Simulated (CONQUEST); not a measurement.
Runs of CONQUEST 1.3 on SnS. The structure is orthorhombic, space group Pnma (No. 62). Conventional cell: a = 11.200 Å, b = 3.987 Å, c = 4.334 Å, α = 90.00°, β = 90.00°, γ = 90.00°. Sn (site symmetry m) is surrounded by 3 S at 2.63 to 2.67 Å. Around S (site symmetry m) lie 3 Sn at 2.63 to 2.67 Å. 

```csv
potentials or basis,cell,k mesh,smearing,solver,SCF tolerance,gap on the mesh (eV),pressure (GPa),largest force (eV/Å)
"PseudoDojo NC PBE, DZP, grid cutoff 300 Ha","atoms moved at random, drawn with an rms of 0.05 Å",7 × 6 × 3,fermi-dirac 0.05 eV,diagonalisation,1e-06,0.94,3.7,0.81
"PseudoDojo NC PBE, DZP, grid cutoff 150 Ha","atoms moved at random, drawn with an rms of 0.05 Å",7 × 6 × 3,fermi-dirac 0.05 eV,diagonalisation,1e-06,0.94,3.7,0.80
"PseudoDojo NC PBE, DZP, grid cutoff 60 Ha","atoms moved at random, drawn with an rms of 0.05 Å",7 × 6 × 3,fermi-dirac 0.05 eV,diagonalisation,1e-06,0.94,3.7,0.81
"PseudoDojo NC PBE, DZP, grid cutoff 120 Ha",as given,7 × 6 × 3,fermi-dirac 0.05 eV,diagonalisation,1e-06,(a),3.3,0.33
"PseudoDojo NC PBE, DZP, grid cutoff 80 Ha","atoms moved at random, drawn with an rms of 0.05 Å",7 × 6 × 3,fermi-dirac 0.05 eV,diagonalisation,1e-06,0.94,3.7,0.82
"PseudoDojo NC PBE, SZ, grid cutoff 120 Ha","atoms moved at random, drawn with an rms of 0.05 Å",7 × 6 × 3,fermi-dirac 0.05 eV,diagonalisation,1e-06,1.02,11.1,1.84
"PseudoDojo NC PBE, SZ, linear scaling with L range 16 bohr, grid cutoff 120 Ha","atoms moved at random, drawn with an rms of 0.05 Å",-,none (density matrix without k points),linear scaling,1e-05,-,16.8,1.74
"PseudoDojo NC PBE, DZP, grid cutoff 100 Ha","atoms moved at random, drawn with an rms of 0.05 Å",7 × 6 × 3,fermi-dirac 0.05 eV,diagonalisation,1e-06,0.94,3.7,0.82
"PseudoDojo NC PBE, DZP, grid cutoff 120 Ha","atoms moved at random, drawn with an rms of 0.05 Å",7 × 6 × 3,fermi-dirac 0.05 eV,diagonalisation,1e-06,0.94,3.7,0.81
"PseudoDojo NC PBE, SZ, linear scaling with L range 14 bohr, grid cutoff 120 Ha","atoms moved at random, drawn with an rms of 0.05 Å",-,none (density matrix without k points),linear scaling,1e-05,-,18.5,1.50
"PseudoDojo NC PBE, DZP, grid cutoff 200 Ha","atoms moved at random, drawn with an rms of 0.05 Å",7 × 6 × 3,fermi-dirac 0.05 eV,diagonalisation,1e-06,0.94,3.7,0.81
```

Alike in all rows: task single point; level PBE; no spin polarisation.

Problem. Fill in the values left out.

Solution. (a) 0.98.

Caveats: the basis of atomic orbitals isn't converged, which shifts pressures, moduli and gaps; spin-orbit coupling is left out, which moves the levels of the heavy elements (some runs); an odd mesh through Γ misses points on the zone boundary, where band edges often lie (some runs); the atomic basis is small (some runs); the density matrix is cut off at a finite range, which raises the energy and shifts forces and pressure (some runs).

A k mesh can miss the band edges, and the runs leave out spin-orbit coupling on Sn.

Time and hardware: 11 timed runs behind this (PBE single point) took 24 s to 3.9 min of wall time each (median 95 s), on one thread of Intel Xeon Platinum 8488C (Sapphire Rapids) or Intel Xeon Platinum 8581C (Emerald Rapids). Launch command of the longest: `OMP_NUM_THREADS=1 Conquest`. The hosts were shared with other jobs, which can slow a run.
